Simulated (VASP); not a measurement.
# HgSe (F-43m) in VASP: further runs, part 2 of 3

VASP 6.6.1.

### 3 Band structure, LDA, spin-orbit coupling, no magnetisation

The input, INCAR:

```
PREC     = Accurate       # precision mode
ENCUT    = 520            # plane-wave cutoff, eV
EDIFF    = 1E-6           # SCF threshold, eV
ISMEAR   = -1             # smearing method
SIGMA    = 0.05           # smearing width, eV
LREAL    = F              # projectors in reciprocal space
LASPH    = T              # aspherical terms in the spheres
NELM     = 80             # most SCF steps
ALGO     = Normal         # electronic algorithm
ISIF     = 2              # what is computed and relaxed
LWAVE    = F              # write WAVECAR
LCHARG   = F              # write CHGCAR
LNONCOLLINEAR= T              # non-collinear magnetism
MAGMOM   = 0 0 0 0 0 0    # initial moments
LORBIT   = 11             # projections on sites
LSORBIT  = T              # spin-orbit coupling
GGA_COMPAT= F
```

The input, KPOINTS:

```
regular mesh
0
Gamma
  6 6 6
```

The input, POSCAR:

```
HgSe
1.0
    0.0000000000      3.0390000000      3.0390000000
    3.0390000000      0.0000000000      3.0390000000
    3.0390000000      3.0390000000      0.0000000000
Hg Se
1 1
Direct
    0.0000000000      0.0000000000      0.0000000000
    0.7500000000      0.7500000000      0.7500000000
```

The input, KPOINTS_OPT:

```
path GXWKGLUWLK,UX
15
line-mode
reciprocal
 0.0000000000  0.0000000000  0.0000000000  G
 0.5000000000  0.0000000000  0.5000000000  X

 0.5000000000  0.0000000000  0.5000000000  X
 0.5000000000  0.2500000000  0.7500000000  W

 0.5000000000  0.2500000000  0.7500000000  W
 0.3750000000  0.3750000000  0.7500000000  K

 0.3750000000  0.3750000000  0.7500000000  K
 0.0000000000  0.0000000000  0.0000000000  G

 0.0000000000  0.0000000000  0.0000000000  G
 0.5000000000  0.5000000000  0.5000000000  L

 0.5000000000  0.5000000000  0.5000000000  L
 0.6250000000  0.2500000000  0.6250000000  U

 0.6250000000  0.2500000000  0.6250000000  U
 0.5000000000  0.2500000000  0.7500000000  W

 0.5000000000  0.2500000000  0.7500000000  W
 0.5000000000  0.5000000000  0.5000000000  L

 0.5000000000  0.5000000000  0.5000000000  L
 0.3750000000  0.3750000000  0.7500000000  K

 0.6250000000  0.2500000000  0.6250000000  U
 0.5000000000  0.0000000000  0.5000000000  X
```

Potentials or basis: VASP PAW LDA potentials, release 64 (Hg, Se).

The run is started by

```bash
$ cat potpaw_LDA.64/Hg/POTCAR potpaw_LDA.64/Se/POTCAR > POTCAR
$ mpirun -np 1 vasp_ncl > vasp.out
```

OUTCAR:

```text
PREC = Accurate
   ENCUT = 520
   EDIFF = 1E-6
   ISMEAR = -1
   LREAL = F
   LASPH = T
   NELM = 80
   ISIF = 2
   LNONCOLLINEAR = T
   LORBIT = 11
   LSORBIT = T

 ion  position               nearest neighbor table
   1  0.000  0.000  0.000-   2 2.63   2 2.63   2 2.63   2 2.63
   2  0.750  0.750  0.750-   1 2.63   1 2.63   1 2.63   1 2.63

  LATTYP: Found a face centered cubic cell.
 ALAT       =     6.0780000000

  Lattice vectors:

 A1 = (   0.0000000000,   3.0390000000,   3.0390000000)
 A2 = (   3.0390000000,   0.0000000000,   3.0390000000)
 A3 = (   3.0390000000,   3.0390000000,   0.0000000000)

Analysis of symmetry for initial positions (statically):
=====================================================================
 Subroutine PRICEL returns:
 Original cell was already a primitive cell.

 Routine SETGRP: Setting up the symmetry group for a
 face centered cubic supercell.

 Subroutine GETGRP returns: Found 24 space group operations
[... 872 lines left out ...]
     0.0000000     0.0000000     0.0000000     0.0000000     0.0000000     0.0000000     0.0000000
     0.0000000     0.0000000     0.0000000     0.0000000     0.0000000     0.0000000     0.0000000
     0.0000000     0.0000000     0.0000000     0.0000000     0.0000000     0.0000000     0.0000000
     0.0000000     0.0000000     0.0000000     0.0000000     0.0000000     0.0000000     0.0000000
     0.0000000     0.0000000     0.0000000     0.0000000     0.0000000     0.0000000     0.0000000
     0.0000000     0.0000000     0.0000000     0.0000000     0.0000000     0.0000000     0.0000000
     0.0000000     0.0000000     0.0000000     0.0000000     0.0000000     0.0000000     0.0000000

 Ion:    2  E_soc:     -0.0492074
 l=   1
     0.0000000    -0.0081747    -0.0081747
    -0.0081747     0.0000000    -0.0081747
    -0.0081747    -0.0081747     0.0000000
 l=   2
     0.0000000    -0.0000120     0.0000000    -0.0000120    -0.0000145
    -0.0000120     0.0000000    -0.0000109    -0.0000120    -0.0000036
     0.0000000    -0.0000109     0.0000000    -0.0000109     0.0000000
    -0.0000120    -0.0000120    -0.0000109     0.0000000    -0.0000036
    -0.0000145    -0.0000036     0.0000000    -0.0000036     0.0000000
 l=   3
     0.0000000     0.0000000     0.0000000     0.0000000     0.0000000     0.0000000     0.0000000
     0.0000000     0.0000000     0.0000000     0.0000000     0.0000000     0.0000000     0.0000000
     0.0000000     0.0000000     0.0000000     0.0000000     0.0000000     0.0000000     0.0000000
     0.0000000     0.0000000     0.0000000     0.0000000     0.0000000     0.0000000     0.0000000
     0.0000000     0.0000000     0.0000000     0.0000000     0.0000000     0.0000000     0.0000000
     0.0000000     0.0000000     0.0000000     0.0000000     0.0000000     0.0000000     0.0000000
     0.0000000     0.0000000     0.0000000     0.0000000     0.0000000     0.0000000     0.0000000

 total charge

# of ion       s       p       d       tot
------------------------------------------
    1        0.719   0.432   9.384  10.534
    2        1.468   2.295   0.037   3.799
--------------------------------------------------
tot          2.186   2.726   9.421  14.333

 magnetization (x)

# of ion       s       p       d       tot
------------------------------------------
    1        0.000   0.000   0.000   0.000
    2        0.000   0.000   0.000   0.000
--------------------------------------------------
tot          0.000   0.000   0.000   0.000

 magnetization (y)

# of ion       s       p       d       tot
------------------------------------------
    1        0.000   0.000   0.000   0.000
    2        0.000   0.000   0.000   0.000
--------------------------------------------------
tot          0.000   0.000   0.000   0.000

 magnetization (z)

# of ion       s       p       d       tot
------------------------------------------
    1       -0.000  -0.000   0.000   0.000
    2       -0.000   0.000   0.000   0.000
--------------------------------------------------
tot         -0.000   0.000   0.000   0.000
```

stdout:

```text
POSCAR found type information on POSCAR HgSe
 POSCAR found :  2 types and       2 ions
 scaLAPACK will be used
 LDA part: xc-table for (Slater(with rela. corr.)+CA(PZ))
 , standard interpolation
 POSCAR, INCAR and KPOINTS ok, starting setup
 FFT: planning ... GRIDC
 FFT: planning ... GRID_SOFT
 FFT: planning ... GRID
 WAVECAR not read
 entering main loop
 Start KPOINTS_OPT (optional k-point list driver)
k-point batch [1-22\150]
k-point batch [23-44\150]
k-point batch [45-66\150]
k-point batch [67-88\150]
k-point batch [89-110\150]
k-point batch [111-132\150]
k-point batch [133-150\150]
```

Wall time 3.7 min (1 thread of Intel Xeon Platinum 8259CL at 2.50GHz (Skylake/Cascade Lake), shared host); peak memory 0.3 GiB.

Results:

```
Free energy                                           : -5.8038 eV
Pressure                                              : -0.3 GPa
Valence electrons inside the program's atomic spheres : Hg 10.53; Se 3.80
```

(Continued in part 3 of 3.)
